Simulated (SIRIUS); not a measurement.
# GeS (Cmcm) in SIRIUS: notebook, part 3 of 4

SIRIUS 7.12.0.

## 5. Equation of state, PBEsol, 20.65 Å³/atom

sirius.json

```json
{
  "control": {
    "processing_unit": "cpu",
    "std_evp_solver_name": "lapack",
    "gen_evp_solver_name": "lapack",
    "verbosity": 2,
    "print_forces": false,
    "ortho_rf": true,
    "use_second_variation": true,
    "rmt_max": 3.0,
    "num_bands_to_print": 24,
    "save_wf": true
  },
  "parameters": {
    "electronic_structure_method": "full_potential_lapwlo",
    "xc_functionals": ["XC_GGA_X_PBE_SOL", "XC_GGA_C_PBE_SOL"],
    "core_relativity": "dirac",
    "valence_relativity": "iora",
    "num_fv_states": 45,
    "smearing": "fermi_dirac",
    "smearing_width": 0.0018374661,
    "pw_cutoff": 20,
    "gk_cutoff": 3.85,
    "lmax_apw": 10,
    "lmax_rho": 8,
    "lmax_pot": 8,
    "num_mag_dims": 0,
    "auto_rmt": 0,
    "ngridk": [7, 7, 7],
    "shiftk": [0, 0, 0],
    "num_dft_iter": 80,
    "energy_tol": 1e-07,
    "density_tol": 1e-05,
    "use_symmetry": true
  },
  "settings": {"tol_ne": 1e-10},
  "iterative_solver": {"type": "exact"},
  "mixer": {"type": "anderson", "beta": 0.5, "max_history": 8},
  "unit_cell": {
    "lattice_vectors": [[3.6549551153, -10.4482916312, 0.0], [3.6549551153, 10.4482916312, 0.0], [0.0, 0.0, 7.2976512035]],
    "atom_types": ["Ge", "S"],
    "atom_files": {"Ge": "Ge.json", "S": "S.json"},
    "atoms": {
      "Ge": [[0.13830015, 0.86169985, 0.25], [0.86169985, 0.13830015, 0.75]],
      "S": [[0.35090328, 0.64909672, 0.25], [0.64909672, 0.35090328, 0.75]]
    }
  }
}
```

Ge.json

```json
{
  "name": "germanium",
  "symbol": "Ge",
  "number": 32,
  "mass": 72.64,
  "rmin": 1e-06,
  "rmt": 2.18,
  "nrmt": 800,
  "rinf": 16.93,
  "core": "1s2s2p",
  "valence": [
    {"basis": [{"enu": -0.01, "dme": 0, "n": 0, "auto": 0}, {"enu": -0.01, "dme": 1, "n": 0, "auto": 0}]},
    {"l": 0, "n": 1, "basis": [{"enu": -0.0047, "dme": 0, "n": 0, "auto": 0}]},
    {"l": 1, "n": 2, "basis": [{"enu": 0.09, "dme": 0, "n": 0, "auto": 0}]},
    {"l": 2, "n": 3, "basis": [{"enu": 0.09, "dme": 0, "n": 0, "auto": 0}]},
    {"l": 3, "n": 4, "basis": [{"enu": 0.09, "dme": 0, "n": 0, "auto": 0}]}
  ],
  "lo": [
    {
      "l": 0,
      "basis": [{"enu": -0.0047, "dme": 0, "n": 0, "auto": 0}, {"enu": -0.0047, "dme": 1, "n": 0, "auto": 0}]
    },
    {
      "l": 0,
      "basis": [{"enu": -0.0047, "dme": 1, "n": 0, "auto": 0}, {"enu": -0.0047, "dme": 2, "n": 0, "auto": 0}]
    },
    {
      "l": 0,
      "basis": [{"enu": -5.9105, "dme": 0, "n": 3, "auto": 1}, {"enu": -5.9105, "dme": 1, "n": 3, "auto": 1}]
    },
    {
      "l": 0,
      "basis": [{"enu": -0.0047, "dme": 0, "n": 0, "auto": 0}, {"enu": 2.5203, "dme": 0, "n": 0, "auto": 0}]
    },
    {"l": 1, "basis": [{"enu": 0.09, "dme": 0, "n": 0, "auto": 0}, {"enu": 0.09, "dme": 1, "n": 0, "auto": 0}]},
    {
      "l": 1,
      "basis": [{"enu": -3.9966, "dme": 0, "n": 3, "auto": 1}, {"enu": -3.9966, "dme": 1, "n": 3, "auto": 1}]
    },
    {
      "l": 1,
      "basis": [{"enu": -3.9966, "dme": 1, "n": 3, "auto": 1}, {"enu": 0.09, "dme": 0, "n": 0, "auto": 0}]
    },
    {"l": 1, "basis": [{"enu": 0.09, "dme": 0, "n": 0, "auto": 0}, {"enu": 3.9617, "dme": 0, "n": 0, "auto": 0}]},
    {"l": 2, "basis": [{"enu": 0.09, "dme": 0, "n": 0, "auto": 0}, {"enu": 0.09, "dme": 1, "n": 0, "auto": 0}]},
    {
      "l": 2,
      "basis": [{"enu": -0.8492, "dme": 0, "n": 3, "auto": 1}, {"enu": -0.8492, "dme": 1, "n": 3, "auto": 1}]
    },
    {
      "l": 2,
      "basis": [{"enu": -0.8492, "dme": 1, "n": 3, "auto": 1}, {"enu": 0.09, "dme": 0, "n": 0, "auto": 0}]
    },
    {"l": 2, "basis": [{"enu": 0.09, "dme": 0, "n": 0, "auto": 0}, {"enu": 4.4667, "dme": 0, "n": 0, "auto": 0}]},
    {"l": 3, "basis": [{"enu": 0.09, "dme": 0, "n": 0, "auto": 0}, {"enu": 0.09, "dme": 1, "n": 0, "auto": 0}]},
    {"l": 3, "basis": [{"enu": 0.09, "dme": 0, "n": 0, "auto": 0}, {"enu": 3.7513, "dme": 0, "n": 0, "auto": 0}]}
  ],
  "free_atom": [... radial grid and density of the free atom, the start of the SCF ...]
}
```

S.json

```json
{
  "name": "sulphur",
  "symbol": "S",
  "number": 16,
  "mass": 32.065,
  "rmin": 1e-06,
  "rmt": 2.09,
  "nrmt": 800,
  "rinf": 13.52,
  "core": "1s",
  "valence": [
    {"basis": [{"enu": -0.01, "dme": 0, "n": 0, "auto": 0}, {"enu": -0.01, "dme": 1, "n": 0, "auto": 0}]},
    {"l": 0, "n": 1, "basis": [{"enu": -0.0466, "dme": 0, "n": 0, "auto": 0}]},
    {"l": 1, "n": 2, "basis": [{"enu": 0.09, "dme": 0, "n": 0, "auto": 0}]},
    {"l": 2, "n": 3, "basis": [{"enu": 0.09, "dme": 0, "n": 0, "auto": 0}]},
    {"l": 3, "n": 4, "basis": [{"enu": 0.09, "dme": 0, "n": 0, "auto": 0}]}
  ],
  "lo": [
    {
      "l": 0,
      "basis": [{"enu": -0.0466, "dme": 0, "n": 0, "auto": 0}, {"enu": -0.0466, "dme": 1, "n": 0, "auto": 0}]
    },
    {
      "l": 0,
      "basis": [{"enu": -0.0466, "dme": 1, "n": 0, "auto": 0}, {"enu": -0.0466, "dme": 2, "n": 0, "auto": 0}]
    },
    {
      "l": 0,
      "basis": [{"enu": -7.3863, "dme": 0, "n": 2, "auto": 1}, {"enu": -7.3863, "dme": 1, "n": 2, "auto": 1}]
    },
    {
      "l": 0,
      "basis": [{"enu": -0.0466, "dme": 0, "n": 0, "auto": 0}, {"enu": 2.7006, "dme": 0, "n": 0, "auto": 0}]
    },
    {"l": 1, "basis": [{"enu": 0.09, "dme": 0, "n": 0, "auto": 0}, {"enu": 0.09, "dme": 1, "n": 0, "auto": 0}]},
    {
      "l": 1,
      "basis": [{"enu": -5.3982, "dme": 0, "n": 2, "auto": 1}, {"enu": -5.3982, "dme": 1, "n": 2, "auto": 1}]
    },
    {
      "l": 1,
      "basis": [{"enu": -5.3982, "dme": 1, "n": 2, "auto": 1}, {"enu": 0.09, "dme": 0, "n": 0, "auto": 0}]
    },
    {"l": 1, "basis": [{"enu": 0.09, "dme": 0, "n": 0, "auto": 0}, {"enu": 4.3024, "dme": 0, "n": 0, "auto": 0}]},
    {"l": 2, "basis": [{"enu": 0.09, "dme": 0, "n": 0, "auto": 0}, {"enu": 0.09, "dme": 1, "n": 0, "auto": 0}]},
    {"l": 2, "basis": [{"enu": 0.09, "dme": 1, "n": 0, "auto": 0}, {"enu": 0.09, "dme": 2, "n": 0, "auto": 0}]},
    {"l": 2, "basis": [{"enu": 0.09, "dme": 0, "n": 0, "auto": 0}, {"enu": 3.6613, "dme": 0, "n": 0, "auto": 0}]},
    {"l": 3, "basis": [{"enu": 0.09, "dme": 0, "n": 0, "auto": 0}, {"enu": 0.09, "dme": 1, "n": 0, "auto": 0}]}
  ],
  "free_atom": [... radial grid and density of the free atom, the start of the SCF ...]
}
```

sirius_start.json

```json
{
  "control": {
    "processing_unit": "cpu",
    "std_evp_solver_name": "lapack",
    "gen_evp_solver_name": "lapack",
    "verbosity": 1,
    "print_forces": false,
    "ortho_rf": true,
    "use_second_variation": true,
    "rmt_max": 3.0,
    "num_bands_to_print": 24,
    "save_wf": false
  },
  "parameters": {
    "electronic_structure_method": "full_potential_lapwlo",
    "xc_functionals": ["XC_LDA_X", "XC_LDA_C_PW"],
    "core_relativity": "dirac",
    "valence_relativity": "iora",
    "num_fv_states": 45,
    "smearing": "fermi_dirac",
    "smearing_width": 0.0055123983,
    "pw_cutoff": 20,
    "gk_cutoff": 3.08,
    "lmax_apw": 10,
    "lmax_rho": 8,
    "lmax_pot": 8,
    "num_mag_dims": 0,
    "auto_rmt": 0,
    "ngridk": [3, 3, 3],
    "shiftk": [0, 0, 0],
    "num_dft_iter": 30,
    "energy_tol": 0.01,
    "density_tol": 0.05,
    "use_symmetry": true
  },
  "settings": {"tol_ne": 1e-10},
  "iterative_solver": {"type": "exact"},
  "mixer": {"type": "anderson", "beta": 0.5, "max_history": 8},
  "unit_cell": {
    "lattice_vectors": [[3.6549551153, -10.4482916312, 0.0], [3.6549551153, 10.4482916312, 0.0], [0.0, 0.0, 7.2976512035]],
    "atom_types": ["Ge", "S"],
    "atom_files": {"Ge": "Ge.json", "S": "S.json"},
    "atoms": {
      "Ge": [[0.13830015, 0.86169985, 0.25], [0.86169985, 0.13830015, 0.75]],
      "S": [[0.35090328, 0.64909672, 0.25], [0.64909672, 0.35090328, 0.75]]
    }
  }
}
```

Launch:

```sh
> OMP_NUM_THREADS=2 sirius.scf --input=sirius_start.json --output=start.json
> OMP_NUM_THREADS=2 sirius.scf --input=sirius.json --output=output.json --task=1
```

It took 4.7 min on 2 threads of Arm Neoverse V1, shared host; peak memory 1.1 GiB.

It converged, with:

```
Free energy                                       : -135847.1054 eV
Band gap on the k mesh                            : 0.72 eV, indirect (least direct gap 1.32 eV)
All electrons inside the program's atomic spheres : Ge 29.82; S 14.15 (radii Ge 2.18, S 2.09 bohr)
```

Caveat: an odd mesh through Γ misses points on the zone boundary, where band edges often lie.

## 6. Equation of state, PBEsol, 21.06 Å³/atom (volume scaled by 1.02)

sirius.json: that of step 5 with these lines changed.

```diff
@@ -39,3 +39,3 @@
   "unit_cell": {
-    "lattice_vectors": [[3.6549551153, -10.4482916312, 0.0], [3.6549551153, 10.4482916312, 0.0], [0.0, 0.0, 7.2976512035]],
+    "lattice_vectors": [[3.6791608215, -10.517487632, 0.0], [3.6791608215, 10.517487632, 0.0], [0.0, 0.0, 7.3459814278]],
     "atom_types": ["Ge", "S"],
```

Ge.json

```json
{
  "name": "germanium",
  "symbol": "Ge",
  "number": 32,
  "mass": 72.64,
  "rmin": 1e-06,
  "rmt": 2.18,
  "nrmt": 800,
  "rinf": 16.93,
  "core": "1s2s2p",
  "valence": [
    {"basis": [{"enu": -0.02, "dme": 0, "n": 0, "auto": 0}, {"enu": -0.02, "dme": 1, "n": 0, "auto": 0}]},
    {"l": 0, "n": 1, "basis": [{"enu": -0.0147, "dme": 0, "n": 0, "auto": 0}]},
    {"l": 1, "n": 2, "basis": [{"enu": 0.08, "dme": 0, "n": 0, "auto": 0}]},
    {"l": 2, "n": 3, "basis": [{"enu": 0.08, "dme": 0, "n": 0, "auto": 0}]},
    {"l": 3, "n": 4, "basis": [{"enu": 0.08, "dme": 0, "n": 0, "auto": 0}]}
  ],
  "lo": [
    {
      "l": 0,
      "basis": [{"enu": -0.0147, "dme": 0, "n": 0, "auto": 0}, {"enu": -0.0147, "dme": 1, "n": 0, "auto": 0}]
    },
    {
      "l": 0,
      "basis": [{"enu": -0.0147, "dme": 1, "n": 0, "auto": 0}, {"enu": -0.0147, "dme": 2, "n": 0, "auto": 0}]
    },
    {
      "l": 0,
      "basis": [{"enu": -5.9205, "dme": 0, "n": 3, "auto": 1}, {"enu": -5.9205, "dme": 1, "n": 3, "auto": 1}]
    },
    {
      "l": 0,
      "basis": [{"enu": -0.0147, "dme": 0, "n": 0, "auto": 0}, {"enu": 2.5103, "dme": 0, "n": 0, "auto": 0}]
    },
    {"l": 1, "basis": [{"enu": 0.08, "dme": 0, "n": 0, "auto": 0}, {"enu": 0.08, "dme": 1, "n": 0, "auto": 0}]},
    {
      "l": 1,
      "basis": [{"enu": -4.0066, "dme": 0, "n": 3, "auto": 1}, {"enu": -4.0066, "dme": 1, "n": 3, "auto": 1}]
    },
    {
      "l": 1,
      "basis": [{"enu": -4.0066, "dme": 1, "n": 3, "auto": 1}, {"enu": 0.08, "dme": 0, "n": 0, "auto": 0}]
    },
    {"l": 1, "basis": [{"enu": 0.08, "dme": 0, "n": 0, "auto": 0}, {"enu": 3.9517, "dme": 0, "n": 0, "auto": 0}]},
    {"l": 2, "basis": [{"enu": 0.08, "dme": 0, "n": 0, "auto": 0}, {"enu": 0.08, "dme": 1, "n": 0, "auto": 0}]},
    {
      "l": 2,
      "basis": [{"enu": -0.8592, "dme": 0, "n": 3, "auto": 1}, {"enu": -0.8592, "dme": 1, "n": 3, "auto": 1}]
    },
    {
      "l": 2,
      "basis": [{"enu": -0.8592, "dme": 1, "n": 3, "auto": 1}, {"enu": 0.08, "dme": 0, "n": 0, "auto": 0}]
    },
    {"l": 2, "basis": [{"enu": 0.08, "dme": 0, "n": 0, "auto": 0}, {"enu": 4.4567, "dme": 0, "n": 0, "auto": 0}]},
    {"l": 3, "basis": [{"enu": 0.08, "dme": 0, "n": 0, "auto": 0}, {"enu": 0.08, "dme": 1, "n": 0, "auto": 0}]},
    {"l": 3, "basis": [{"enu": 0.08, "dme": 0, "n": 0, "auto": 0}, {"enu": 3.7413, "dme": 0, "n": 0, "auto": 0}]}
  ],
  "free_atom": [... radial grid and density of the free atom, the start of the SCF ...]
}
```

S.json

```json
{
  "name": "sulphur",
  "symbol": "S",
  "number": 16,
  "mass": 32.065,
  "rmin": 1e-06,
  "rmt": 2.09,
  "nrmt": 800,
  "rinf": 13.52,
  "core": "1s",
  "valence": [
    {"basis": [{"enu": -0.02, "dme": 0, "n": 0, "auto": 0}, {"enu": -0.02, "dme": 1, "n": 0, "auto": 0}]},
    {"l": 0, "n": 1, "basis": [{"enu": -0.0566, "dme": 0, "n": 0, "auto": 0}]},
    {"l": 1, "n": 2, "basis": [{"enu": 0.08, "dme": 0, "n": 0, "auto": 0}]},
    {"l": 2, "n": 3, "basis": [{"enu": 0.08, "dme": 0, "n": 0, "auto": 0}]},
    {"l": 3, "n": 4, "basis": [{"enu": 0.08, "dme": 0, "n": 0, "auto": 0}]}
  ],
  "lo": [
    {
      "l": 0,
      "basis": [{"enu": -0.0566, "dme": 0, "n": 0, "auto": 0}, {"enu": -0.0566, "dme": 1, "n": 0, "auto": 0}]
    },
    {
      "l": 0,
      "basis": [{"enu": -0.0566, "dme": 1, "n": 0, "auto": 0}, {"enu": -0.0566, "dme": 2, "n": 0, "auto": 0}]
    },
    {
      "l": 0,
      "basis": [{"enu": -7.3963, "dme": 0, "n": 2, "auto": 1}, {"enu": -7.3963, "dme": 1, "n": 2, "auto": 1}]
    },
    {
      "l": 0,
      "basis": [{"enu": -0.0566, "dme": 0, "n": 0, "auto": 0}, {"enu": 2.6906, "dme": 0, "n": 0, "auto": 0}]
    },
    {"l": 1, "basis": [{"enu": 0.08, "dme": 0, "n": 0, "auto": 0}, {"enu": 0.08, "dme": 1, "n": 0, "auto": 0}]},
    {
      "l": 1,
      "basis": [{"enu": -5.4082, "dme": 0, "n": 2, "auto": 1}, {"enu": -5.4082, "dme": 1, "n": 2, "auto": 1}]
    },
    {
      "l": 1,
      "basis": [{"enu": -5.4082, "dme": 1, "n": 2, "auto": 1}, {"enu": 0.08, "dme": 0, "n": 0, "auto": 0}]
    },
    {"l": 1, "basis": [{"enu": 0.08, "dme": 0, "n": 0, "auto": 0}, {"enu": 4.2924, "dme": 0, "n": 0, "auto": 0}]},
    {"l": 2, "basis": [{"enu": 0.08, "dme": 0, "n": 0, "auto": 0}, {"enu": 0.08, "dme": 1, "n": 0, "auto": 0}]},
    {"l": 2, "basis": [{"enu": 0.08, "dme": 1, "n": 0, "auto": 0}, {"enu": 0.08, "dme": 2, "n": 0, "auto": 0}]},
    {"l": 2, "basis": [{"enu": 0.08, "dme": 0, "n": 0, "auto": 0}, {"enu": 3.6513, "dme": 0, "n": 0, "auto": 0}]},
    {"l": 3, "basis": [{"enu": 0.08, "dme": 0, "n": 0, "auto": 0}, {"enu": 0.08, "dme": 1, "n": 0, "auto": 0}]}
  ],
  "free_atom": [... radial grid and density of the free atom, the start of the SCF ...]
}
```

sirius_start.json: that of step 5 with these lines changed.

```diff
@@ -39,3 +39,3 @@
   "unit_cell": {
-    "lattice_vectors": [[3.6549551153, -10.4482916312, 0.0], [3.6549551153, 10.4482916312, 0.0], [0.0, 0.0, 7.2976512035]],
+    "lattice_vectors": [[3.6791608215, -10.517487632, 0.0], [3.6791608215, 10.517487632, 0.0], [0.0, 0.0, 7.3459814278]],
     "atom_types": ["Ge", "S"],
```

Potentials or basis: all-electron FP-LAPW, apw+lo standard.

Launch:

```sh
> OMP_NUM_THREADS=2 sirius.scf --input=sirius_start.json --output=start.json
> OMP_NUM_THREADS=2 sirius.scf --input=sirius.json --output=output.json --task=1
```

It took 4.8 min on 2 threads of Arm Neoverse V1, shared host; peak memory 1.1 GiB.

Results (log left out):

```yaml
Free_energy: -135847.0807 eV
Band_gap_on_the_k_mesh: 0.78 eV, indirect (least direct gap 1.34 eV)
All_electrons_inside_the_program's_atomic_spheres: Ge 29.81; S 14.14 (radii Ge 2.18, S 2.09 bohr)
```

Caveat: an odd mesh through Γ misses points on the zone boundary, where band edges often lie.

(Continued in part 4 of 4.)
